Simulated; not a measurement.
**Ba3SrZn2W2O12, one structure, two calculations**

Cell: a computed structure from the Materials Project (it need not be an observed phase), taken as it stands.

```cif
data_Ba3SrZn2W2O12
_symmetry_space_group_name_H-M 'R3m:H'
_symmetry_Int_Tables_number 160
_cell_length_a 5.8105
_cell_length_b 5.8105
_cell_length_c 28.4556
_cell_angle_alpha 90.000
_cell_angle_beta 90.000
_cell_angle_gamma 120.000
loop_
_atom_site_label
_atom_site_type_symbol
_atom_site_symmetry_multiplicity
_atom_site_Wyckoff_symbol
_atom_site_fract_x
_atom_site_fract_y
_atom_site_fract_z
Ba1 Ba 3 a 0.0000 0.0000 0.8750
Ba2 Ba 3 a 0.0000 0.0000 0.1248
Ba3 Ba 3 a 0.0000 0.0000 0.6252
Sr Sr 3 a 0.0000 0.0000 0.3750
Zn5 Zn 3 a 0.0000 0.0000 0.7499
Zn6 Zn 3 a 0.0000 0.0000 0.2502
W7 W 3 a 0.0000 0.0000 0.0004
W8 W 3 a 0.0000 0.0000 0.4996
O9 O 9 b 0.6521 0.8261 0.7066
O10 O 9 b 0.3179 0.1589 0.5396
O13 O 9 b 0.1584 0.3168 0.4596
O14 O 9 b 0.8267 0.6533 0.2942
```

One atom of each set is listed; the run and its k-mesh use a cell of 20 atoms with edges of 10.06, 10.06, 10.06 Å.

First run. The numbers come from a DFT calculation (PBE, plane waves and PAW, scalar-relativistic, 420 eV cutoff, Γ-centred 5×5×5 k-points, Fermi–Dirac smearing 0.02 eV).

```json
{"site": "Ba1", "V_zz (10²¹ V/m²)": "0.94", "η": "0.00"}
{"site": "Ba2", "V_zz (10²¹ V/m²)": "-0.14", "η": "0.00"}
{"site": "Ba3", "V_zz (10²¹ V/m²)": "0.11", "η": "0.00"}
{"site": "Sr", "V_zz (10²¹ V/m²)": "-0.48", "η": "0.00"}
{"site": "Zn5", "V_zz (10²¹ V/m²)": "0.19", "η": "0.00"}
{"site": "Zn6", "V_zz (10²¹ V/m²)": "-0.17", "η": "0.00"}
{"site": "W7", "V_zz (10²¹ V/m²)": "0.98", "η": "0.00"}
{"site": "W8", "V_zz (10²¹ V/m²)": "-0.82", "η": "0.00"}
{"site": "O9", "V_zz (10²¹ V/m²)": "3.15", "η": "0.17"}
{"site": "O10", "V_zz (10²¹ V/m²)": "3.40", "η": "0.02"}
{"site": "O13", "V_zz (10²¹ V/m²)": "3.25", "η": "0.11"}
{"site": "O14", "V_zz (10²¹ V/m²)": "3.29", "η": "0.09"}
```

Second run. The same atoms and settings, except that the functional is PBEsol.

Question: What does the second run give?

Answer: 

```json
{"site": "Ba1", "V_zz": "0.93", "η": "0.00", "change of V_zz": "-0.01"}
{"site": "Ba2", "V_zz": "-0.15", "η": "0.00", "change of V_zz": "-0.01"}
{"site": "Ba3", "V_zz": "0.11", "η": "0.00", "change of V_zz": "0.00"}
{"site": "Sr", "V_zz": "-0.46", "η": "0.00", "change of V_zz": "+0.02"}
{"site": "Zn5", "V_zz": "0.19", "η": "0.00", "change of V_zz": "0.00"}
{"site": "Zn6", "V_zz": "-0.17", "η": "0.00", "change of V_zz": "0.00"}
{"site": "W7", "V_zz": "0.94", "η": "0.00", "change of V_zz": "-0.04"}
{"site": "W8", "V_zz": "-0.78", "η": "0.00", "change of V_zz": "+0.04"}
{"site": "O9", "V_zz": "3.05", "η": "0.18", "change of V_zz": "-0.10"}
{"site": "O10", "V_zz": "3.29", "η": "0.01", "change of V_zz": "-0.11"}
{"site": "O13", "V_zz": "3.15", "η": "0.11", "change of V_zz": "-0.10"}
{"site": "O14", "V_zz": "3.19", "η": "0.09", "change of V_zz": "-0.10"}
```

The largest change of V_zz is on O10, from 3.40 to 3.29. In per cent, |V_zz| changes by -1 on Ba, -5 to -4 on W, -3 on O (all sites that start above 0.5).

Without spin–orbit coupling the gradients at and beside W can be off by some per cent, at some sites by more.
For the first run: The largest force is 0.6 eV/Å, so the atoms aren't at the calculated equilibrium and relaxing them would move these values.
For the second run: At this cell the PBEsol pressure is -10 GPa, so with PBEsol the cell would shrink if it were relaxed. The largest force is 0.7 eV/Å, so the atoms aren't at the calculated equilibrium and relaxing them would move these values.

Timing: of two timed runs behind this (inputs of 20 atoms), the shorter needed 89 s of wall time and the longer 2 min, on one thread of AMD EPYC 7R43 (Zen 3). Launch command: `dft run input.yaml --threads 1 --pin off --max-ram 2560MiB --backend cpu --events-out ev --progress --plain --runs-dir out`. The hosts were shared with other jobs. The program was a development build.
